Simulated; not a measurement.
BiO: the effect of functional

Crystal: BiO.

```
Bi O
1.0
     2.02622    1.16984    3.16342
    -2.02622    1.16984    3.16342
     0.00000   -2.33967    3.16342
Bi O
1 1
Direct
  0.00727 0.00727 0.00727
  0.26773 0.26773 0.26773
```

The cell comes from a database or a generator and needn't be the stable form of this composition.

The cell isn't the ideal one: volume scaled by 1.04.

Alike in all runs:

- Program: an electronic-structure code
- Task: single point
- Potentials or basis: all-electron LAPW, scalar-relativistic
- Cutoff: 287 eV (chosen from the basis error)
- Basis error allowed: 0.001 eV/atom
- k mesh: 8 × 8 × 8
- Occupations: fermi-dirac, width 0.05 eV
- Spin: no spin polarisation

```tsv
functional	pressure (GPa)	largest force (eV/Å)
LDA	-7.5	0.06
PBEsol	-5.6	0.05
r2SCAN	?	?
```

Q: What does the run with functional r2SCAN give?

A: Pressure -4.8 GPa; largest force 0.01 eV/Å.

Caveats: an odd number of electrons without spin polarisation forces a metal; a magnetic or distorted state may lie lower.

Wall time of the runs with 2 atoms in the input: LDA single point, 62 s; PBEsol single point, 64 s; r2SCAN single point, 75 s. They ran on one thread of Arm Neoverse N1. Each time covers all that its run computed. The hosts were shared, so the times are rough. The program was a development build.
